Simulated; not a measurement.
CrAgS2 (space group R3m) relaxed with several functionals (plane waves to 420 eV, scalar-relativistic PAW, no spin-orbit coupling, symmetry kept). The database cell has 18.08 Å³/atom; its temperature or method isn't stated, so the comparison with it is no error of the functional. Collinear spin.

| functional | conventional cell | V (Å³/atom) | against the database cell (%) | gap on mesh (eV) | largest moment (μB) |
| --- | --- | --- | --- | --- | --- |
| PBE | a = 3.543 Å, b = 3.543 Å, c = 20.366 Å, α = 90.00°, β = 90.00°, γ = 120.00° | 18.45 | 2.1 | 0.81 | 2.67 |
| PBEsol | a = 3.476 Å, b = 3.476 Å, c = 19.991 Å, α = 90.00°, β = 90.00°, γ = 120.00° | 17.43 | -3.6 | 0.49 | 2.60 |

The cell holds one magnetic atom, so it can only be ferromagnetic; an antiferromagnetic order may lie lower.

One of the runs behind this, the PBEsol cell relaxation, took 6.5 min (wall time) on one thread of Intel Xeon Platinum 8259CL (Skylake/Cascade Lake). Shared host; development build.
